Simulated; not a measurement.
# ZnSe (Stilleite): the effect of functional

ZnSe (Stilleite):

```
Se Zn
1.0
     0.00000    2.85257    2.85257
     2.85257    0.00000    2.85257
     2.85257    2.85257    0.00000
Se Zn
1 1
Direct
  0.75000 0.75000 0.75000
  0.00000 0.00000 0.00000
```

The cell isn't the ideal one: volume scaled by 1.02.

Alike in all runs:

* Program: an electronic-structure code
* Task: single point
* Potentials or basis: all-electron LAPW, scalar-relativistic
* Cutoff: 306 eV (chosen from the basis error)
* Basis error allowed: 0.001 eV/atom
* k mesh: 8 × 8 × 8
* Occupations: fermi-dirac, width 0.05 eV
* Spin: no spin polarisation

```tsv
functional	gap on the mesh (eV)	pressure (GPa)
LDA	0.95	-4.4
PBEsol	?	?
r2SCAN	1.79	-1.3
```

Problem. What does the run with functional PBEsol give?

Solution. gap on the mesh 1.09 eV; pressure -2.2 GPa.

Time and hardware: 3 timed runs behind this (inputs of 2 atoms) needed 25 to 33 s of wall time each, on one thread of Intel Xeon at 2.5 GHz (Skylake/Cascade Lake). The hosts were shared, and the program was a development build.
